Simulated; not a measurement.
## NbRu3: equation of state with PBEsol

NbRu3:

```xyz
4
Lattice="2.7751 0.0000 0.0000 -1.3875 2.4033 0.0000 0.0000 0.0000 9.0133" Properties=species:S:1:pos:R:3 pbc="T T T"
Ru    0.0000    1.6022    2.1190
Ru    0.0000    1.6022    6.8943
Ru    0.0000    0.0000    0.0000
Nb    0.0000    0.0000    4.5066
```

The cell comes from a database or a generator and needn't be the stable form of this composition.

| Quantity | Value |
| --- | --- |
| Program | unnamed code |
| Task | equation of state |
| Functional | PBEsol |
| Potentials or basis | built-in PAW |
| Cutoff | 420 eV |
| Density cutoff | 1680 eV |
| k mesh | 11 × 11 × 3 |
| Occupations | fermi-dirac, width 0.05 eV |
| Spin | no spin polarisation |

```yaml
Equilibrium_volume: 14.34 Å³/atom
Bulk_modulus_at_fixed_shape_and_positions: 291 GPa
Pressure_derivative_of_the_bulk_modulus: 4.7
```

Energy against volume, from the lowest point:
```tsv
volume (Å³/atom)	energy (meV/atom)
14.126	2.32
14.427	0.00
14.727	8.72
15.028	27.24
15.328	54.48
15.629	89.45
15.930	131.27
```

All runs of the series together: 26 s on 2 threads of Intel(R) Xeon(R) Platinum 8259CL CPU @ 2.50GHz (Skylake/Cascade Lake) (shared host).

Caveat: the cell was scaled at fixed shape and fractional positions, which overstates the stiffness of a crystal with free parameters, most of all of layers and chains.
